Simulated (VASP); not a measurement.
ScF3:

```
Sc F
1.0
     4.01245    0.00000    0.00000
     0.00000    4.01245    0.00000
     0.00000    0.00000    4.01245
Sc F
1 3
Direct
  0.00000 0.00000 0.00000
  0.00000 0.00000 0.50000
  0.00000 0.50000 0.00000
  0.50000 0.00000 0.00000
```

Base run:

```yaml
Program: VASP 6.6.1
Functional: r2SCAN
Potentials_or_basis: VASP PAW PBE potentials, release 64 (Sc_sv, F)
Cutoff: 520 eV
k_mesh: 7 × 7 × 7
Occupations: fermi-dirac, width 0.05 eV
Spin: no spin polarisation
```

Its results: band gap on the k mesh 7.12 eV, indirect (least direct gap 7.61 eV); pressure 2.4 GPa.

**Question.** The run is repeated on the same cell with these changes: functional from r2SCAN to PW91. What comes out?

**Answer.** Band gap on the k mesh 6.34 eV, indirect (least direct gap 6.82 eV); pressure 3.9 GPa.

r2SCAN gives the wider gap, since meta-GGAs in the generalised Kohn-Sham scheme recover part of the derivative discontinuity.

Caveats: the PAW data sets were made with another functional, which shifts forces and pressure a little.

Wall times with 4 atoms in the input: PW91 band structure, 47 s; r2SCAN band structure, 3.1 min. They ran on one MPI rank of Intel Xeon 6975P-C (Granite Rapids). Launch command: `mpirun -np 1 vasp_std > vasp.out`. The times give a sense of scale, and aren't a controlled comparison. The hosts were shared with other jobs.
